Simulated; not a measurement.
## NaSr$_{4}$B$_{3}$N$_{6}$: pressure and gap against volume

A database entry relaxed whole under r2SCAN (Im-3m):

```
Na Sr B N
1.0
    -3.76800    3.76800    3.76800
     3.76800   -3.76800    3.76800
     3.76800    3.76800   -3.76800
Na Sr B N
1 4 3 6
Direct
  0.00000 0.00000 0.00000
  0.50000 0.50000 0.50000
  0.50000 0.00000 0.00000
  0.00000 0.00000 0.50000
  0.00000 0.50000 0.00000
  0.00000 0.50000 0.50000
  0.50000 0.00000 0.50000
  0.50000 0.50000 0.00000
  0.00000 0.32224 0.32224
  0.32224 0.00000 0.32224
  0.00000 0.67776 0.67776
  0.67776 0.00000 0.67776
  0.32224 0.32224 0.00000
  0.67776 0.67776 0.00000
```

The cell was scaled uniformly, its shape held, and the atoms relaxed at each volume with plane-wave PAW DFT (r2SCAN, 500 eV, 6×6×6 Γ-centred mesh, fermi-dirac occupations of width 0.020 eV; no spin, no spin-orbit coupling). One row is withheld.

```json
{"volume (Å³/atom)": "14.368", "energy over the lowest (meV/atom)": "15.2", "pressure (GPa)": "5.62", "gap over mesh and path (eV)": "2.665"}
{"volume (Å³/atom)": "14.674", "energy over the lowest (meV/atom)": "6.5", "pressure (GPa)": "3.54", "gap over mesh and path (eV)": "2.603"}
{"volume (Å³/atom)": "14.979", "energy over the lowest (meV/atom)": "?", "pressure (GPa)": "?", "gap over mesh and path (eV)": "?"}
{"volume (Å³/atom)": "15.285", "energy over the lowest (meV/atom)": "0.0", "pressure (GPa)": "0.00", "gap over mesh and path (eV)": "2.483"}
{"volume (Å³/atom)": "15.591", "energy over the lowest (meV/atom)": "1.5", "pressure (GPa)": "-1.50", "gap over mesh and path (eV)": "2.426"}
{"volume (Å³/atom)": "15.896", "energy over the lowest (meV/atom)": "5.6", "pressure (GPa)": "-2.84", "gap over mesh and path (eV)": "2.369"}
{"volume (Å³/atom)": "16.202", "energy over the lowest (meV/atom)": "12.2", "pressure (GPa)": "-4.03", "gap over mesh and path (eV)": "2.314"}
```

Q: Fit the pressures of the other rows to the third-order Birch-Murnaghan form.

A: With f = [(V₀/V)^(2/3) − 1]/2 and P = 3B₀f(1 + 2f)^(5/2)[1 + 3(B₀′ − 4)f/2], least squares gives V₀ = 15.28 Å³ an atom, B₀ = 79 GPa and B₀′ = 4.6; the rows miss the fit by less than 0.01 GPa. The slope of the energies differs from these pressures by less than 0.05 GPa.

Q: How does the gap move with volume?

A: A parabola in ln(V/V₀) through the other rows has the slope dE_g/d ln V = -2.9 eV at V₀, so by B₀ the gap moves by +37 meV a GPa: it widens under pressure.

Q: What does the withheld row hold?

A: The fit gives 1.67 GPa at 14.979 Å³; the run gave 1.67 GPa and 1.6 meV an atom. Its gap is 2.542 eV, against 2.542 eV from the parabola.

Caveats: the shape of the cell was held; 0 K, fixed nuclei; the symmetry was kept, and this need not be the phase that is stable at 0 K; one mesh for all volumes; r2SCAN gaps lie as a rule under measured ones; the slope of the gap can be off by tens of per cent, more where shallow d levels or spin-orbit coupling act on the edges; pressure is positive in compression.

Timing: 8 timed runs behind this (inputs of 14 atoms) needed 37 to 67 s of wall time each (median 51 s), on 4 threads of Intel Xeon Platinum 8488C (Sapphire Rapids). Launch command: `dft run input.yaml --threads 4 --pin off --max-ram 10240MiB --backend cpu --events-out ev --progress --plain --runs-dir out`. The hosts were shared with other jobs. The program was a development build.
